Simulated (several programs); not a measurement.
## What each method gives for BaS₂ (C2/c)

BaS₂ (started from an entry of an open crystallographic database), relaxed with r2SCAN in the unnamed code, was computed with several methods. Space group C2/c (No. 15), monoclinic; a = 9.354 Å, b = 4.786 Å, c = 9.071 Å, β = 118.3° in the conventional setting, 29.81 Å³ an atom. Ba is surrounded by 8 S at 3.17–3.26 Å; S is surrounded by 1 S at 2.11 Å and 4 Ba at 3.17–3.26 Å. Calculated for a static, non-magnetic cell.

```cif
data_structure
_symmetry_space_group_name_H-M 'P 1'
_symmetry_Int_Tables_number 1
_cell_length_a 5.2539
_cell_length_b 5.2539
_cell_length_c 9.0715
_cell_angle_alpha 114.948
_cell_angle_beta 114.948
_cell_angle_gamma 54.192
_cell_volume 178.83
loop_
_atom_site_label
_atom_site_type_symbol
_atom_site_fract_x
_atom_site_fract_y
_atom_site_fract_z
_atom_site_occupancy
Ba1 Ba 0.85685 0.14315 0.25000 1
Ba2 Ba 0.14315 0.85685 0.75000 1
S1 S 0.80827 0.51450 0.02106 1
S2 S 0.48550 0.19173 0.47894 1
S3 S 0.19173 0.48550 0.97894 1
S4 S 0.51450 0.80827 0.52106 1
```

Gaps and times are for a single point on this cell; volume and bulk modulus come from each method's own relaxation or energy curve at fixed shape, which is too stiff where a cell has free coordinates or axes. Times are rough, from shared hosts (AMD EPYC 7R13 Processor; Arm Neoverse V1; NVIDIA H100 80GB HBM3). A dagger marks a closed or tiny gap in a crystal that DFT finds insulating: a failure of the method or a wrong SCF state. A double dagger marks a value from a curve with shape and coordinates held. PM6 (MOPAC), PM7 (MOPAC), GFN2-xTB (tblite) treat a cluster of cells at its zone centre, which samples few k points: where these miss a band edge, the gap comes out too large for that reason alone. Gaps from k meshes are read at a limited set of points (mesh, symmetry points, PBE's band edges), so each method's own least gap may be somewhat smaller. xTB and the PM methods were fitted mostly to molecules, and can miss a solid's gap by electronvolts. Minimal bases can be far off for gaps. Times of the plane-wave ladder aren't listed, since it ran on unlike processors and cards. GLLB-SC's gap includes the derivative discontinuity. d marks a direct gap, i an indirect one (no mark: not told apart), a dash a value that wasn't computed or didn't pass its checks.

| method | kind | gap (eV) | own volume (Å³/atom) | bulk modulus (GPa) | atoms computed | processor time |
| --- | --- | --- | --- | --- | --- | --- |
| PBEsol | semilocal | – | 28.26 | – | 6 | – |
| light PBE (260 eV and a coarse mesh) | light plane-wave | 1.64 i | 30.41‡ | 42‡ | 6 | 1.9 s |
| PM7 (MOPAC) | semi-empirical | 5.09 | – | – | cluster | – |
| GFN2-xTB (tblite) | tight binding | 0.03† | – | – | cluster | – |
| PBE/SZV (CP2K) | small basis | 0.83 i | – | – | 6 | – |
| PM6 (MOPAC) | semi-empirical | 3.08 | – | – | cluster | – |
| LDA | semilocal | 1.50 i | – | – | 6 | – |
| PBE | semilocal | 1.63 i | 29.97 | 43‡ | 6 | – |
| PBE/DZVP (CP2K) | small basis | 1.55 i | 30.59‡ | 43‡ | 6 | – |
| r2SCAN | semilocal | 1.95 i | 29.81 | 46‡ | 6 | – |
| PBE+SOC | semilocal | 1.63 i | – | – | 6 | – |
| GLLB-SC (GPAW) | model potential | 3.11 | – | – | 6 | – |
| PBE0 | hybrid | 3.46 i | – | – | 6 | – |
| HSE06 | hybrid | 2.73 i | – | – | 6 | – |

Against HSE06 (2.73 eV) and with closed or daggered gaps left aside, the nearest gap at the points sampled is that of PM6 (MOPAC) (+0.35 eV) and the farthest that of PM7 (MOPAC) (+2.36 eV). HSE06 is only a yardstick of convenience, and nearness to it can be luck.

Volumes against r2SCAN's: PBEsol -5.2 %, PBE +0.5 %.

Runs without a result: GFN1-xTB (tblite) (single point).

Only the rows marked +SOC include spin-orbit coupling.
